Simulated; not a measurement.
Crystal: Al2O3.

```
Al O
1.0
     1.50084    0.86651    5.76671
    -1.50084    0.86651    5.76671
     0.00000   -1.73302    5.76671
Al O
2 3
Direct
  0.30674 0.30674 0.30674
  0.80706 0.80706 0.80706
  0.19349 0.19349 0.19349
  0.41788 0.41788 0.41788
  0.97183 0.97183 0.97183
```

Measurements of this composition are mostly on another form, of space group No. 167.

* Program: an electronic-structure code
* Task: single point
* Functional: PBE
* Potentials or basis: all-electron LAPW, scalar-relativistic
* Cutoff: 478 eV (chosen from the basis error)
* Basis error allowed: 0.001 eV/atom
* k mesh: 10 × 10 × 10
* Occupations: fermi-dirac, width 0.05 eV
* Spin: no spin polarisation

On this cell: pressure 7.7 GPa; largest force 0.081 eV/Å; band gap on the k mesh 4.31 eV, direct.

The same run follows on a disturbed copy (atoms moved at random, drawn with an rms of 0.05 Å):

```
Al O
1.0
     1.50084    0.86651    5.76671
    -1.50084    0.86651    5.76671
     0.00000   -1.73302    5.76671
Al O
2 3
Cartesian
  0.0161 -0.0007 5.2721
  0.0273 -0.0181 13.9652
  -0.0131 -0.0015 3.3108
  0.0138 0.0034 7.2551
  0.0135 -0.0381 16.8268
```

Question: What changes?

Answer: The energy moves by +14.6 meV/atom; pressure 8.7 GPa; largest force 1.266 eV/Å; band gap on the k mesh 4.25 eV, direct.

Forces on the atoms (eV/Å):
```
Al  -0.118 -0.896  0.445
Al  -0.266  0.188 -0.635
O    0.357 -0.134  1.207
O   -0.011 -0.179 -0.735
O    0.038  1.023 -0.282
```

Stress tensor (GPa, compression positive):
```
13.36 -0.01  0.50
-0.01  6.25  0.11
 0.50  0.11  6.49
```

A k mesh can miss the band edges.

Of two timed runs behind this (PBE single point; inputs of 5 atoms), the shorter took 47 s of wall time and the longer 3.6 min, on 4 threads of Arm Neoverse V1. Launch command: `dft run input.yaml --threads 4 --pin off --max-ram 12288MiB --backend cpu --events-out ev --progress --plain --runs-dir out`. The hosts were shared, and the program was a development build.
